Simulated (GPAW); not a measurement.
# BiO (R3m) in GPAW: single point with PBE

Aim: the single point of BiO with PBE.

All numbers are computed with GPAW 26.7.0; they aren't measurements. Logs are shortened: lines on timing, memory, paths and dates and some standing lists are left out, and cuts for length are marked. The log counts tension as positive stress, the text compression.

### 1 The structure

It takes space group R3m (No. 160, trigonal). Conventional cell: a = 4.000 Å, b = 4.000 Å, c = 9.367 Å, α = 90.00°, β = 90.00°, γ = 120.00°. Bi (site symmetry 3m) is surrounded by 4 O at 2.41 to 2.44 Å. O (site symmetry 3m) has 4 Bi at 2.41 to 2.44 Å as nearest neighbours.

The cell comes from a database or a generator and needn't be the stable form of this composition.

### 2 Single point, PBE

Input file run.py:

```python
from ase.dft.bandgap import bandgap
from ase.io import read, write
from ase.units import GPa
from gpaw import GPAW, PW, setup_paths

setup_paths.insert(0, '.')

atoms = read('POSCAR')

calc = GPAW(mode=PW(600),
            xc='PBE',
            kpts={'size': (7, 7, 7), 'gamma': True},
            occupations={'name': 'fermi-dirac', 'width': 0.05},
            nbands=20,
            maxiter=120,
            txt='gpaw.txt')
atoms.calc = calc
energy = atoms.get_potential_energy()
forces = atoms.get_forces()
stress = atoms.get_stress()
calc.write('gs.gpw')
write('result.traj', atoms)
print(f'Energy: {energy:.6f} eV')
print('Forces (eV/A):')
print(forces.round(4))
print('Stress (GPa):', (stress / GPa).round(3))
print('Fermi level:', round(calc.get_fermi_level(), 4), 'eV')
print(f'Gap: {bandgap(calc)[0]:.4f} eV, direct: {bandgap(calc, direct=True)[0]:.4f} eV')
```

Input file POSCAR:

```
BiO
1.0
    1.9998985427      1.1546419620      3.1223286876
   -1.9998985427      1.1546419620      3.1223286876
    0.0000000000     -2.3092839240      3.1223286876
Bi O
1 1
Direct
    0.0072720000      0.0072720000      0.0072720000
    0.2677280000      0.2677280000      0.2677280000
```

Potentials or basis: PAW data sets generated in the run's folder for this functional, pw.

The run is started by

```sh
gpaw-setup -f PBE Bi O
OMP_NUM_THREADS=1 python run.py
```

gpaw.txt:

```text
__  _  _
 | _ |_)|_||  |
 |__||  | ||/\| - 26.7.0

Input parameters:
  mode=PW(ecut=600.0),
  kpts=MonkhorstPack(size=(7, 7, 7), gamma=True),
  maxiter=120,
  nbands=20,
  occupations=Occupations(name='fermi-dirac', width=0.05),
  xc=XC(name='PBE')

Diagonalizing LCAO Hamiltonian
Converting LCAO to pw mode

       O

       Bi

Atoms  # Å, Bohr magnetons
|   | symbol |         x |         y |        z |    initial magnetic moments |
|---|--------|-----------|-----------|----------|-----------------------------|
| 0 |     Bi | -0.000000 |  0.000000 | 0.068117 | ( 0.0000,  0.0000,  0.0000) |
| 1 |      O |  0.000000 | -0.000000 | 2.507804 | ( 0.0000,  0.0000,  0.0000) |

Unit cell  # Å
| periodic |         x |         y |        z |  lengths |    angles |
|----------|-----------|-----------|----------|----------|-----------|
|      yes |  1.999899 |  1.154642 | 3.122329 | 3.883520 | 61.990974 |
|      yes | -1.999899 |  1.154642 | 3.122329 | 3.883520 | 61.990974 |
|      yes |  0.000000 | -2.309284 | 3.122329 | 3.883520 | 61.990974 |

Number of symmetries: 6
Symmetry operations  # r_c * U_cc + t_c -> r_c
|   | kind |            matrix            |
|---|------|------------------------------|
| 0 |  E   |  1, 0, 0,  0, 1, 0,  0, 0, 1 |
| 1 |  σ   |  1, 0, 0,  0, 0, 1,  0, 1, 0 |
| 2 |  σ   |  0, 1, 0,  1, 0, 0,  0, 0, 1 |
| 3 |  C3  |  0, 1, 0,  0, 0, 1,  1, 0, 0 |
| 4 |  C3  |  0, 0, 1,  1, 0, 0,  0, 1, 0 |
| 5 |  σ   |  0, 0, 1,  0, 1, 0,  1, 0, 0 |

BZ-sampling:
  Number of BZ points: 343
  Number of IBZ points: 44

  Monkhorst-Pack size: [7, 7, 7]
  Monkhorst-Pack shift: [0, 0, 0]

K-points  # in reciprocal-cell coordinates
|     |                                coordinates |     weight |
|-----|--------------------------------------------|------------|
|   0 | (  0.00000000,   0.00000000,   0.00000000) | 0.00291545 |
|   1 | (  0.14285714,   0.00000000,  -0.14285714) | 0.01749271 |
|   2 | (  0.14285714,   0.00000000,   0.00000000) | 0.01749271 |
|   3 | (  0.14285714,   0.14285714,  -0.14285714) | 0.01749271 |
|   4 | (  0.14285714,   0.14285714,   0.00000000) | 0.01749271 |
|   5 | (  0.14285714,   0.14285714,   0.14285714) | 0.00583090 |
|   6 | (  0.28571429,  -0.14285714,  -0.14285714) | 0.01749271 |
|   7 | (  0.28571429,   0.00000000,  -0.28571429) | 0.01749271 |
|   8 | (  0.28571429,   0.00000000,  -0.14285714) | 0.03498542 |
|   9 | (  0.28571429,   0.00000000,   0.00000000) | 0.01749271 |
| ... |                                            |            |
|  43 | (  0.42857143,   0.42857143,   0.42857143) | 0.00583090 |

Plane wave coefficients: 1454
Cutoff: 600.0 eV

Spin-components: 1 (collinear spins)
Bands:           20
Projectors:      11
Spin-degeneracy: 2
Datatype:        complex128

Parallelization:
  kpt:    1
  domain: 1
  band:   1

Density:
  Valence electrons: 21.0
  Components: 1
  Grid points: [24 24 24]
  Charge: 0.0  # |e|

Potential:
  Grid points: [24 24 24]

species:
  Bi:
    name:    Bismuth
    Z:       83.0
    valence: 15
    core:    68
    charge:  0.0  # [|e|]
    compensation charges:
      type: gauss
      rc: 0.38  # [Å]
      lmax: 2
    cutoffs:
      filter: 2.23  # [Å]
      core: 2.33  # [Å]
    projectors
    | kind |    occ | energy [eV] | rcut [Å] |
    |------|--------|-------------|----------|
    |   6s |  2.000 |     -14.385 |    1.286 |
    |   6p |  3.000 |      -4.580 |    1.275 |
    |   5d | 10.000 |     -27.119 |    1.349 |
    |    s |        |      12.827 |    1.286 |
    |    p |        |      22.631 |    1.275 |
    |    d |        |       0.093 |    1.349 |

    Using partial waves for Bi as LCAO basis

  O:
    name:    Oxygen
    Z:       8.0
    valence: 6
    core:    2
    charge:  0.0  # [|e|]
    compensation charges:
      type: gauss
      rc: 0.21  # [Å]
      lmax: 2
    cutoffs:
      filter: 1.17  # [Å]
      core: 0.83  # [Å]
    projectors
    | kind |    occ | energy [eV] | rcut [Å] |
    |------|--------|-------------|----------|
    |   2s |  2.000 |     -23.961 |    0.688 |
    |   2p |  4.000 |      -9.029 |    0.598 |
    |    s |        |       3.251 |    0.688 |
    |    p |        |      18.182 |    0.598 |
    |    d |        |       0.000 |    0.619 |

    Using partial waves for O as LCAO basis

Reference energy: -586889.238307  # eV

eigensolver:
  PPCG
  Converge bands: occupied
  niter=2

density mixing:
  MSR1-Mixer
  Pratt-step length: 0.05
  Maximum mixing coefficient: 0.75
  Old densities: 10
  SVD Regularization: 0.005
  Good broyden scale: 1.0
  Trust region scale: 1.0
  Backstep threshold: 4.0
  History deletion threshold: 6.0
  Fourier metric: weight=20.0, sigma=0.015

occupation numbers:
  Fermi-Dirac:
    width: 0.0500  # eV

poisson solver:
  ecut: 4800.0  # eV

xc functional:
  name: PBE with 2 nearest neighbor stencil

convergence criteria:
- Maximum [total energy] change in last 3 cyles: 0.0005 eV / valence electron
- Maximum integral of absolute [dens]ity change: 0.0001 electrons / valence electron
- Maximum integral of absolute [eigenst]ate change: 4e-08 eV^2 / valence electron
maximum number of iterations: 120

SCF iterations
|iter     | |      energy | eigst |  dens |
|---------|-|-------------|-------|-------|
|iter:   1| |  -12.769330 | -0.38 |       |
|iter:   2| |  -12.053057 | -2.25 | -0.97 |
|iter:   3| |  -10.825077 | -1.57 | -1.05 |
|iter:   4| |  -10.788660 | -2.89 | -1.63 |
|iter:   5| |  -10.787965 | -3.29 | -1.80 |
|iter:   6| |  -10.785287c| -4.25 | -2.39 |
|iter:   7| |  -10.785433c| -5.01 | -2.97 |
|iter:   8| |  -10.785397c| -6.26 | -3.41 |
|iter:   9| |  -10.785398c| -7.44c| -4.61c|

Converged in 9 steps
Energy contributions relative to reference atoms: (reference = -586889.238307)

Energy contributions:
  Kinetic:          26.358404
  Coulomb:         -25.290712
  Zero:             -1.439818
  External:          0.000000
  Xc:              -10.405017
  Entropy:          -0.016510
  Spinorbit:         0.000000
  ----------------------------
  Free energy:     -10.793653
  Extrapolated:    -10.785398

dipole moment: (-0.000000, -0.000000, -36.115567)  # |e|*Ang

Fermi level: 6.711
Eigenvalues  # (at kpt = [0.000, 0.000, 0.000])
| band index |      eig [eV] | occ [0-2] |
|------------|---------------|-----------|
|          0 |       -17.328 |     2.000 |
|        ... |               |           |
|          2 |       -17.308 |     2.000 |
|          3 |       -17.282 |     2.000 |
|          4 |       -17.282 |     2.000 |
|          5 |       -12.901 |     2.000 |
|          6 |        -3.497 |     2.000 |
|          7 |         2.359 |     2.000 |
[... 8 lines left out ...]
|         16 |        17.100 |     0.000 |
|         17 |        18.700 |     0.000 |
|        ... |               |           |
|         19 |        18.728 |     0.000 |

No gap
No difference between direct/indirect transitions

Forces  # eV/Ang
|        x |        y |        z |
|----------|----------|----------|
|  0.00000 |  0.00000 | -0.01241 |  # Bi   0
| -0.00000 | -0.00000 |  0.01227 |  # O    1

Stress tensor  # eV/Ang^3
|        x |         y |         z |
|----------|-----------|-----------|
| 0.011684 |  0.000000 |  0.000000 |
| 0.000000 |  0.011684 | -0.000000 |
| 0.000000 | -0.000000 |  0.013475 |

# Writing to gs.gpw (mode='')
```

It took 26 s on 1 thread of Arm Neoverse V2, shared host; peak memory 0.17 GiB.

What came out:

```yaml
Free_energy: -10.7937 eV
Pressure: -2.0 GPa
Largest_force: 0.012 eV/Å
Band_gap_on_the_k_mesh: none (metal or under the smearing width)
```

Forces on the atoms (eV/Å):
```
Bi   0.000  0.000 -0.012
O    0.000  0.000  0.012
```

Levels at points of the mesh, in eV from the Fermi level:
```
           k point  band 8  band 9  band 10  band 11  band 12  band 13
(0.00, 0.00, 0.00)   -4.35   -4.35    -4.10     2.12     2.12     2.42
```

Caveat: the cutoff is short for stress and forces, so pressures can be off by a GPa or more; spin-orbit coupling is left out, which moves the levels of the heavy elements; an odd number of electrons without spin polarisation forces a metal; a magnetic or distorted state may lie lower.
